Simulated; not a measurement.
TiNi under changes of volume

One of the cells (13.340 Å³/atom); the others are scaled copies at fixed shape and fractional positions:

```xyz
2
Lattice="2.9881 0.0000 0.0000 0.0000 2.9881 0.0000 0.0000 0.0000 2.9881" Properties=species:S:1:pos:R:3 pbc="T T T"
Ni    0.0000    0.0000    0.0000
Ti    1.4940    1.4940    1.4940
```

The cell comes from a database or a generator and needn't be the stable form of this composition.

```yaml
Program: an electronic-structure code
Functional: HSE06
Potentials_or_basis: built-in PAW
Cutoff: "420 eV (not typed: the program's choice for these potentials)"
k_mesh: 6 × 6 × 6
Occupations: fermi-dirac, width 0.05 eV
Spin: collinear spin, ferromagnetic start
Starting_moments: "[1.0, 1.0] μB"
```

| volume (Å³/atom) | energy over the lowest point (meV/atom) | pressure (GPa) |
| --- | --- | --- |
| 12.539 | ? | ? |
| 12.806 | 42.04 | 14.0 |
| 13.073 | 22.18 | 9.8 |
| 13.340 | 8.94 | 6.0 |
| 13.606 | 1.69 | 2.6 |
| 13.873 | 0.00 | -0.5 |
| 14.140 | 3.23 | -3.3 |

Question: What does the run at 12.539 Å³/atom give?

Answer: Energy over the lowest point 69.09 meV/atom; pressure 18.6 GPa.

Worked out: A Birch-Murnaghan fit of order 3 (a polynomial in V^(-2/3)) to the other rows has its minimum at 13.83 Å³/atom with B0 = V·E''(V) = 158 GPa and B' = 3.8. It gives 69.17 meV/atom at 12.539 Å³/atom, against the run's 69.09, and -dE/dV = 18.6 GPa, against 18.6.

Energies are extrapolated to zero smearing.

Caveats: the magnetic or orbital state may not be the lowest; the PAW data sets come from PBE, with cores solved anew for the run's functional, which leaves a small shift of forces and pressure; the thresholds are loose for stress.

Run times: 7 timed runs behind this (HSE06 single point; inputs of 2 atoms) took 37 s to 2.1 min of wall time each (median 51 s), on one NVIDIA H100 GPU, with 2 threads of AMD EPYC 7R13 (Zen 3). The hosts were shared, and the program was a development build.
